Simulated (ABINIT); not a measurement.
Crystal: TlCl.

```
Tl Cl
1.0
     3.83400    0.00000    0.00000
     0.00000    3.83400    0.00000
     0.00000    0.00000    3.83400
Tl Cl
1 1
Direct
  0.00000 0.00000 0.00000
  0.50000 0.50000 0.50000
```

Base run:

- Program: ABINIT 10.8.3 (patched build)
- Functional: PBE
- Potentials or basis: JTH PAW PBE v2.0
- Cutoff: 680 eV
- k mesh: 4 × 4 × 4
- Occupations: fermi-dirac, width 0.05 eV
- Spin: no spin polarisation

Its results: band gap on the k mesh 2.08 eV, direct; pressure 1.0 GPa.

Q: The run is repeated on the same cell with these changes: functional from PBE to r2SCAN; cutoff from 680 eV to 816 eV; fine-grid cutoff from 1278.94 eV to 1414.99 eV. What comes out?

A: Band gap on the k mesh 2.51 eV, direct; pressure 0.1 GPa.

Caveats: spin-orbit coupling is left out, which as a rule narrows the gap of such compounds by several tenths of an eV; the PAW data sets were made with another functional, which shifts forces and pressure a little (some runs).

A k mesh can miss the band edges.

Wall times with 2 atoms in the input: PBE single point, 19 s; r2SCAN single point, 83 s. They ran on one thread of Intel Xeon Platinum 8375C (Ice Lake). Launch command: `abinit run.abi > log 2>&1`. The times give a sense of scale, and aren't a controlled comparison. The hosts were shared with other jobs, which can slow a run.
